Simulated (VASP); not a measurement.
Write the native input for VASP 6.6.1 that does the following.

| Item | Value |
| --- | --- |
| Task | band structure |
| Functional | vdW-DF-cx |
| Potentials or basis | VASP PAW PBE potentials, release 54 (Tl_d, Cl) |
| Cutoff | 520 eV |
| k mesh | 6 × 6 × 6 |
| Occupations | gaussian, width 0.01 eV |
| Spin | no spin polarisation |
| Further INCAR settings | ALGO = Normal; EDIFF = 1e-07; NBANDS = 27; ISYM = 0 |

The structure of Tl3Cl lies in POSCAR:

```
Tl3Cl
5.0137
    0.999996010930      0.000000000000      0.000000000000
    0.000000000000      0.999996010930      0.000000000000
    0.000000000000      0.000000000000      0.999996010930
Tl Cl
3 1
Direct
    0.5000000000      0.5000000000      0.0000000000
    0.5000000000      0.0000000000      0.5000000000
    0.0000000000      0.5000000000      0.5000000000
    0.0000000000      0.0000000000      0.0000000000
```

The cell comes from a database or a generator and needn't be the stable form of this composition.

One way to write it, as run:

INCAR

```
SYSTEM = Tl3Cl
PREC = Accurate
ENCUT = 520
EDIFF = 1E-7
ISMEAR = 0
SIGMA = 0.01
LREAL = .False.
LASPH = .True.
NELM = 80
ALGO = Normal
ISIF = 2
LWAVE = .False.
LCHARG = .False.
GGA = CX
LUSE_VDW = .True.
AGGAC = 0.0
NBANDS = 27
ISYM = 0
```

KPOINTS

```
Automatic mesh
0
Gamma
  6 6 6
  0 0 0
```

KPOINTS_OPT

```
path GXMGRX,MR
10
line-mode
reciprocal
 0.0000000000  0.0000000000  0.0000000000  G
 0.0000000000  0.5000000000  0.0000000000  X

 0.0000000000  0.5000000000  0.0000000000  X
 0.5000000000  0.5000000000  0.0000000000  M

 0.5000000000  0.5000000000  0.0000000000  M
 0.0000000000  0.0000000000  0.0000000000  G

 0.0000000000  0.0000000000  0.0000000000  G
 0.5000000000  0.5000000000  0.5000000000  R

 0.5000000000  0.5000000000  0.5000000000  R
 0.0000000000  0.5000000000  0.0000000000  X

 0.5000000000  0.5000000000  0.0000000000  M
 0.5000000000  0.5000000000  0.5000000000  R
```

Potentials or basis: VASP PAW PBE potentials, release 54 (Tl_d, Cl).

Run with:

```bash
$ cat potpaw_PBE.54/Tl_d/POTCAR potpaw_PBE.54/Cl/POTCAR > POTCAR
$ mpirun -np 1 vasp_std > vasp.out
```

It gave:

```json
{"Pressure": "-2.3 GPa", "Band gap along the path": "none (metal or under the smearing width)"}
```

Caveat: the PAW data sets were made with another functional, which shifts forces and pressure a little; spin-orbit coupling is left out, which moves the levels of the heavy elements.

Run time: 3.4 min on 1 thread of Intel(R) Xeon(R) 6975P-C (Granite Rapids) (shared host), peak memory 0.78 GiB.
